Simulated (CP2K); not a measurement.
The system is HfSeS.

```
Hf Se S
1.0
     3.70204    0.00000    0.00000
    -1.85102    3.20606    0.00000
     0.00000    0.00000    6.28316
Hf Se S
1 1 1
Direct
  0.00000 0.00000 0.98812
  0.33333 0.66667 0.24248
  0.66667 0.33333 0.76939
```

The cell comes from a database or a generator and needn't be the stable form of this composition.

Program: CP2K 2026.2. Alike in all runs: task band structure; no spin polarisation; cell as given; k mesh 8 × 8 × 5.

Question: Order these runs on this cell by their pressure, lowest first.
A. level PBE; potentials or basis POTENTIAL_UZH Hf GTH-PBE-q12, Se GTH-PBE-q6, S GTH-PBE-q6; TZVP-MOLOPT-PBE-GTH basis; smearing fermi-dirac 0.01 eV; EPS_DEFAULT 1.0E-9; NGRIDS 5; bands added on the path 4; CUTOFF of the grids 450 Ry
B. level r2SCAN; potentials or basis POTENTIAL_UZH Hf GTH-SCAN-q12, Se GTH-SCAN-q6, S GTH-SCAN-q6; TZVP-MOLOPT-SCAN-GTH basis; smearing fermi-dirac 0.1 eV; EPS_DEFAULT 1.0E-9; NGRIDS 4; bands added on the path 6; CUTOFF of the grids 675 Ry
C. level LDA; potentials or basis GTH_POTENTIALS Hf GTH-PADE-q12, Se GTH-PADE-q6, S GTH-PADE-q6; TZVP-MOLOPT-PBE-GTH basis; smearing fermi-dirac 0.1 eV; EPS_DEFAULT 1.0E-10; NGRIDS 5; bands added on the path 2; CUTOFF of the grids 450 Ry

Answer: C (-6.8 GPa), B (-1.3 GPa), A (1.2 GPa).

Caveats: the basis of atomic orbitals isn't converged, which shifts pressures, moduli and gaps; this functional lacks dispersion, which binds the layers, so the pressure and a relaxed spacing across them are unreliable (some runs).

Wall-clock times with 3 atoms in the input: PBE band structure, 45 s; LDA band structure, 45 s; r2SCAN band structure, 2 min. They ran on one thread of Intel Xeon Platinum 8259CL (Skylake/Cascade Lake). Launch command: `OMP_NUM_THREADS=1 cp2k.psmp -i hfses_bands.inp -o hfses_bands.out`. This isn't a like-for-like benchmark. The hosts were shared with other jobs.
